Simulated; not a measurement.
## Relaxation of TaSeS

These are results of DFT PBEsol, scalar-relativistic, plane waves, PAW, not measurements. Run with 420 eV cutoff, 15×15×8 k-mesh, Gaussian smearing of 0.10 eV, no spin polarisation.

What was changed: relaxed at 12 GPa.

A cell with an odd number of electrons and no spin polarisation is a metal by construction and may be lower with spin. Spin–orbit coupling is left out, which can shift energies with elements as heavy as these.

Other phases may be more stable at this pressure.

Input:

```yaml
crystal:
  lattice:
    - [3.2387699152, 0.0, 0.0]
    - [-1.6193849576, 2.8048570236, 0.0]
    - [0.0, 0.0, 5.6194773147]
  atoms:
    - { symbol: Ta, position: [0.0, 0.0, 0.0109035141] }
    - { symbol: Se, position: [0.6666666667, 0.3333333333, 0.7157232244] }
    - { symbol: S, position: [0.3333333333, 0.6666666667, 0.2733732616] }
basis:
  ecutwfc: 420
kpoints:
  mp_grid: { grid: [15, 15, 8] }
hamiltonian:
  xc: pbesol
scf:
  occupations: { method: gaussian, width: 0.1 }
output:
  forces: true
  stress: true
  eigenvalues: true
relax:
  adjacent_minimum: "off"
  f_tol: 0.008
  max_steps: 50
  cell: { stress_tol: 0.08, p_target: 12.0 }
```

F is the free energy. Steps run on the plane waves of an earlier cell, but the last one, and at times one on the way, on a freshly chosen basis, so a repeated geometry can differ a little in energy. The relaxation lowers the enthalpy F + PV at the target pressure, so F itself can rise.

At step 2 F + PV rises: a step can overshoot before the optimiser corrects it.

Steps:

| step | F − F(1) (eV) | largest force component (eV/Å) | V (Å³/atom) | P (GPa) |
| --- | --- | --- | --- | --- |
| 1 | 0.0000 | 1.327 | 17.016 | 18.43 |
| 2 | 0.2181 | 1.558 | 16.210 | 12.59 |
| 3 | -0.1161 | 0.086 | 17.143 | 10.30 |
| 4 | -0.0614 | 0.056 | 16.888 | 12.13 |
| 5 | -0.0608 | 0.071 | 16.885 | 12.50 |
| 6 | -0.0709 | 0.012 | 16.927 | 12.00 |
| 7 | -0.0709 | 0.001 | 16.927 | 12.00 |
| 8 | -0.0708 | 0.001 | 16.927 | 12.00 |

Relaxed structure:

```cif
data_structure
_symmetry_space_group_name_H-M 'P 1'
_symmetry_Int_Tables_number 1
_cell_length_a 3.2538
_cell_length_b 3.2538
_cell_length_c 5.5384
_cell_angle_alpha 90.000
_cell_angle_beta 90.000
_cell_angle_gamma 120.000
_cell_volume 50.78
loop_
_atom_site_label
_atom_site_type_symbol
_atom_site_fract_x
_atom_site_fract_y
_atom_site_fract_z
_atom_site_occupancy
Ta1 Ta 0.00000 0.00000 0.01099 1
Se1 Se 0.66667 0.33333 0.70191 1
S1 S 0.33333 0.66667 0.28709 1
```

Symmetry: P3m1, No. 156, trigonal system. The conventional cell has a = 3.254 Å, b = 3.254 Å, c = 5.538 Å, α = 90.00°, β = 90.00°, γ = 120.00°. Ta (site symmetry 3m) is surrounded by 3 S at 2.42 Å and 3 Se at 2.54 Å. Around Se (site symmetry 3m) lie 3 Ta at 2.54 Å. S (site symmetry 3m) has 3 Ta at 2.42 Å as nearest neighbours.

The run converged. The run took roughly 2.1 core-minutes.